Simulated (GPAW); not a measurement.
Runs of GPAW 26.7.0 on TaS2. It takes space group P-3m1 (No. 164, trigonal). Conventional cell: a = 3.350 Å, b = 3.350 Å, c = 5.860 Å, α = 90.00°, β = 90.00°, γ = 120.00°. Around Ta (site symmetry -3m) lie 6 S at 2.43 Å. S (site symmetry 3m) is surrounded by 3 Ta at 2.43 Å. 

```tsv
task	level	potentials or basis	spin	cell	band path	band points	spin axis theta (degrees)	spin axis phi (degrees)	data set	gap on the mesh (eV)	pressure (GPa)	relaxed volume (Å³/atom)	largest force (eV/Å)
band structure	r4SCAN	GPAW PAW data sets (gpaw-data 1.2.1), pw	SOC, no magnetisation	as given	GMKGALHA,LM,KH	80	0	0	-	-	6.3	-	(a)
band structure	LDA	the program's PAW data sets (release 1.2.1) made for this functional, other valence, pw	off	as given	GMKGALHA,LM,KH	60	-	-	Ta 5	-	(b)	-	1.07
relaxation of cell and atoms	WC	PAW data sets generated in the run's folder for this functional, pw	off	relaxed to 10 GPa	-	-	-	-	-	none	10.0	-	0.01
band structure	optB88-vdW	GPAW PAW data sets (gpaw-data 1.2.1), pw	SOC, no magnetisation	as given	GMKGALHA,LM,KH	80	0	0	-	-	-	-	1.48
relaxation of cell and atoms	OLYP+D3(BJ)	PAW data sets generated in the run's folder for this functional, pw	off	relaxed	-	-	-	-	-	none	-0.3	16.07	0.02
band structure	rSCAN	GPAW PAW data sets (gpaw-data 1.2.1), pw	SOC, no magnetisation	as given	GMKGALHA,LM,KH	100	54.7	45	-	-	7.4	-	0.97
relaxation of cell and atoms	BP86	PAW data sets generated in the run's folder for this functional, pw	off	relaxed	-	-	-	-	-	none	0.2	21.15	0.01
```

Alike in all rows: k mesh 7 × 7 × 4; cutoff (eV) 600; smearing fermi-dirac 0.05 eV.

**Question.** Fill in the values left out.

**Answer.** (a) 0.78; (b) 3.8.

Caveats: spin-orbit coupling was added after a scalar SCF, so levels and gaps hold it while energy, forces, pressure and moments don't (some runs); this program's spin-orbit splittings come out too wide for heavy elements (some runs); the PAW data sets were made with another functional, which shifts forces and pressure a little (some runs); the real-space grid changes only in steps as the cell moves (some runs); spin-orbit coupling is left out, which moves the levels of the heavy elements (some runs); forces of over 1 eV/Å show positions far from the minimum, so gaps and moduli don't describe the material at rest (some runs); this functional lacks dispersion, which binds the layers, so the pressure and a relaxed spacing across them are unreliable (some runs).

A k mesh can miss the band edges, and rows without SOC leave out spin-orbit coupling on Ta.

A gap of «none» marks a metal or a gap under the smearing width.

The runs don't all hold the same shells in valence.

Runs at the PBE level aren't shown here.

Wall-clock times with 3 atoms in the input: LDA band structure, 17 s; optB88-vdW band structure, 23 s; BP86 cell relaxation, 1.9 min; OLYP+D3(BJ) cell relaxation, 2.3 min; rSCAN band structure, 3 min; r4SCAN band structure, 3.1 min; WC cell relaxation, 3.4 min. They ran on one thread of various AMD EPYC and Arm Neoverse processors. The times give a sense of scale, and aren't a controlled comparison. The hosts were shared with other jobs.
